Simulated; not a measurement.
ThSi2:

```
Th Si
1.0
     3.98500    0.00000    0.00000
    -1.99250    3.45111    0.00000
     0.00000    0.00000    4.22000
Th Si
1 2
Direct
  0.00000 0.00000 0.00000
  0.66667 0.33333 0.50000
  0.33333 0.66667 0.50000
```

```yaml
Program: an electronic-structure code
Task: relaxation of cell and atoms
Functional: PBE
Potentials_or_basis: built-in PAW
Cutoff: "420 eV (not typed: the program's choice for these potentials)"
k_mesh: 6 × 6 × 5
Occupations: fermi-dirac, width 0.05 eV
Spin: no spin polarisation
```

At the start: volume 19.35 Å³/atom.

Q: Where does the relaxation end?

A: It ends after 6 steps and the volume is 20.45 Å³/atom (+5.7 %); space group P6/mmm (No. 191, to 0.05 Å).

The path:
| step | energy change (eV) | largest force (eV/Å) | volume (Å³) |
| --- | --- | --- | --- |
| 1 | 0.0000 | 0.0000 | 58.04 |
| 2 | -0.0875 | 0.0000 | 61.75 |
| 3 | -0.1222 | 0.0000 | 61.23 |
| 4 | -0.1231 | 0.0000 | 61.30 |
| 5 | -0.1231 | 0.0000 | 61.36 |
| 6 | -0.1240 | 0.0000 | 61.36 |

Final structure:
```
Th Si
1.0
     4.15089    0.00000    0.00000
    -2.07545    3.59478    0.00000
     0.00000    0.00000    4.11235
Th Si
1 2
Direct
  0.00000 0.00000 0.00000
  0.66667 0.33333 0.50000
  0.33333 0.66667 0.50000
```

Caveat: the plane-wave basis is chosen anew once the cell has moved, so the energies of steps on either side of that aren't comparable.

Timing: the PBE cell relaxation behind this (3 atoms in its input) took 8.3 s (wall time) on 2 threads of Arm Neoverse N1, with a peak memory of 0.37 GiB. Launch command: `dft run input.yaml --threads 2 --pin off --max-ram 5632MiB --backend cpu --events-out ev --progress --plain --runs-dir out`. The host was shared, and the program was a development build.
